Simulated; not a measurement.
MgO₂ (R-3m), random displacements

These are results of DFT LDA, scalar-relativistic, plane waves, PAW, not measurements. The runs took a 420 eV cutoff, a Γ-centred 6×6×6 mesh and Gaussian smearing (0.05 eV). No spin polarisation. Energies are free energies at this smearing, counted from the undisturbed cell; pressure is positive in compression.

Reference structure (as given, not relaxed at this level, and it needn't be the usual structure):

```
Mg O
1.0
    -3.20952   -1.85302    3.49398
     3.20952   -1.85302    3.49398
     0.00000    3.70604    3.49398
Mg O
4 8
Direct
  0.00000 0.00000 0.00000
  0.50000 0.50000 0.00000
  0.50000 0.00000 0.50000
  0.00000 0.50000 0.50000
  0.42879 0.42879 0.42879
  0.92879 0.92879 0.42879
  0.92879 0.42879 0.92879
  0.42879 0.92879 0.92879
  0.57121 0.57121 0.57121
  0.07121 0.07121 0.57121
  0.07121 0.57121 0.07121
  0.57121 0.07121 0.07121
```

The atoms are displaced (Å, in the unstrained cell):

```
atom ux uy uz
 Mg1  -0.049   0.532  -0.157
 Mg2  -0.202  -0.361  -0.011
 Mg3   0.054   0.234   0.011
 Mg4   0.067  -0.223   0.095
  O5   0.540  -0.342  -0.001
  O6   0.163   0.378  -0.160
  O7   0.020   0.340  -0.098
  O8   0.173   0.115   0.102
  O9  -0.561   0.225   0.036
 O10   0.014  -0.467   0.072
 O11  -0.366  -0.345  -0.099
 O12   0.148  -0.086   0.210
```

The cell is not strained.

Q: What are the energy change, the stress and the forces?

A: ΔE = 723.6 meV/atom; stress (xx, yy, zz, yz, xz, xy; compression positive) (15.59, 9.36, -17.86, 7.91, -6.57, 4.12) GPa; gap on the mesh 0.25 eV.
```tsv
atom	Fx (eV/Å)	Fy	Fz
Mg1	0.13	-2.74	1.12
Mg2	6.65	7.06	1.66
Mg3	0.18	-0.61	0.29
Mg4	-1.13	3.01	-1.77
O5	-3.11	-0.74	2.54
O6	-0.95	-1.27	2.39
O7	-5.51	-2.47	5.34
O8	-0.18	-0.67	1.41
O9	0.77	-6.55	-5.38
O10	1.39	1.15	-2.26
O11	3.02	1.75	-1.57
O12	-1.27	2.08	-3.76
```

Cost: 1 run of about 1.7 core-minutes, on Arm Neoverse V1 (shared hosts).